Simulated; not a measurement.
# CuAgO2: the cost of one run

Method: DFT PBE+U, PAW, plane waves, scalar-relativistic; U − J = 4 eV on Cu d.

### 1 The starting structure

The structure is monoclinic, space group C2/m (No. 12). The conventional cell has a = 6.076 Å, b = 2.809 Å, c = 5.873 Å, α = 90.00°, β = 107.99°, γ = 90.00°. O (site symmetry m) is surrounded by 2 Cu at 1.87 Å and 1 Ag at 2.21 Å. Around Ag (site symmetry 2/m) lie 2 O at 2.21 Å. Cu (site symmetry 2/m) has 4 O at 1.87 Å as nearest neighbours.

Coordinates:

```xyz
8
Lattice="1.2243 1.4044 5.5858 1.2243 -1.4044 5.5858 6.0756 0.0000 0.0000" Properties=species:S:1:pos:R:3 pbc="T T T"
O     5.6932    0.0000    3.9045
O     3.8796    0.0000    9.4902
O     4.6445    0.0000    1.6813
O     2.8310    0.0000    7.2671
Ag    0.0000    0.0000    0.0000
Ag    4.2621    0.0000    5.5858
Cu    2.1310    0.0000    2.7929
Cu    6.3931    0.0000    8.3787
```

Atoms are counted from 1 in the order of input.yaml (Cu8 and so on).

First come: parallel moments, plain SCF; opposed moments +-, plain SCF; no spin polarisation; spin on, no moments given (the program may seed its own), plain SCF. What is tried next depends on their ends.

“Plain SCF” means no search for lower states. Ends within 0.2 meV/atom and 0.1 μB count as one state.

Site moments are integrals over atomic spheres and don't add up to the total.

### 2 Parallel moments, plain SCF

The input, input.yaml:

```yaml
crystal:
  lattice:
    - [1.22427, 1.4044, 5.58578]
    - [1.22427, -1.4044, 5.58578]
    - [6.0756, 0.0, 0.0]
  atoms:
    - { symbol: O, position: [0.3495, 0.3495, 0.7962] }
    - { symbol: O, position: [0.8495, 0.8495, 0.2962] }
    - { symbol: O, position: [0.1505, 0.1505, 0.7038] }
    - { symbol: O, position: [0.6505, 0.6505, 0.2038] }
    - { symbol: Ag, position: [0.0, 0.0, 0.0] }
    - { symbol: Ag, position: [0.5, 0.5, 0.5] }
    - { symbol: Cu, position: [0.25, 0.25, 0.25], spin: 1.0 }
    - { symbol: Cu, position: [0.75, 0.75, 0.75], spin: 1.0 }
magnetization:
  spin_polarized: true
hamiltonian:
  xc: pbe
  pseudopotentials: { kind: paw }
  hubbard: { sites: [{ species: Cu, l: d, u_eff: 4.0 }] }
basis:
  ecutwfc: 420
kpoints:
  mp_grid: { grid: [6, 6, 3] }
scf:
  occupations: { method: fermi_dirac, width: 0.02 }
  lower_state_search: "off"
output:
  forces: true
  stress: true
```

What time and memory should one allow on 2 threads of an Arm CPU, shared host?

About 23 s, with a peak of 0.64 GiB.
